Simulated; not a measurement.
# CsCuO: pressure against volume

CsCuO, Cmcm, a = 5.965 Å, b = 10.538 Å, c = 4.982 Å. The structure is a COD entry; whether it is the stable form wasn't checked. The program: r2SCAN, PAW, 500 eV, Γ-centred 6×6×6 mesh on 6 atoms, Gaussian smearing 0.02 eV; no spin polarisation. Shape and atoms are relaxed at each volume; pressure is positive in compression.

```tsv
V (Å³/atom)	P (GPa)
24.531	1.47
25.314	?
26.097	0.00
26.880	-0.63
27.663	-1.18
```

Take V0 = 26.097 Å³/atom, fit the third-order Birch–Murnaghan form to the other rows, and predict the missing pressure.

With the Eulerian strain f = ½[(V0/V)^(2/3) − 1] and y = P/[3f(1 + 2f)^(5/2)], the form is the line y = B0 + 1.5 B0 (B0′ − 4) f. Rows (f, y): 0.02106, 20.99; -0.00976, 22.60; -0.01905, 22.75. Means f = -0.002583, y = 22.113; Σ(Δf)² = 0.0008817, ΣΔfΔy = -0.04054; the slope is their ratio. y = 21.99 − 45.98 f GPa, so B0 = 22.0 GPa and B0′ = 4 + 2 × (-45.98)/(3 × 21.99) = 2.61. At V = 25.314, f = 0.01026, y = 21.518 and P = 0.70 GPa. The run gave 0.68 GPa, so the fit is 0.02 GPa too high, a small miss on the scale of the series.

Cost: 5 runs of about 8.6 core-minutes in all, on Intel Xeon Platinum 8559C (Emerald Rapids) (shared hosts).